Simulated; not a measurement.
**MnAu: equation of state with r2SCAN**

MnAu:

```
CELL_PARAMETERS angstrom
3.20776 0.00000 0.00000
0.00000 3.20776 0.00000
0.00000 0.00000 3.20776
ATOMIC_POSITIONS crystal
Au 0.00000 0.00000 0.00000
Mn 0.50000 0.50000 0.50000
```

The cell comes from a database or a generator and needn't be the stable form of this composition.

| Quantity | Value |
| --- | --- |
| Program | unnamed code |
| Task | equation of state |
| Functional | r2SCAN |
| Potentials or basis | built-in PAW |
| Cutoff | 500 eV |
| Density cutoff | 2000 eV |
| k mesh | 8 × 8 × 8 |
| Occupations | fermi-dirac, width 0.05 eV |
| Spin | collinear spin, ferromagnetic start |
| Starting moments | [0.0, 4.0] μB |

* Equilibrium volume: 16.58 Å³/atom
* Bulk modulus: 122 GPa
* Pressure derivative of the bulk modulus: 6.6

Energy against volume, from the lowest point:
| volume (Å³/atom) | energy (meV/atom) |
| --- | --- |
| 15.513 | 30.64 |
| 15.843 | 13.78 |
| 16.173 | 3.86 |
| 16.503 | 0.00 |
| 16.834 | 1.36 |
| 17.164 | 7.11 |
| 17.494 | 16.72 |

All runs of the series together: 40 s on 2 threads of AMD EPYC 7R13 Processor (Zen 3), on a shared host.

Caveat: the magnetic or orbital state may not be the lowest; the PAW data sets were made with another functional, which shifts forces and pressure a little. The run has no spin-orbit coupling, so splittings on Au are missing.
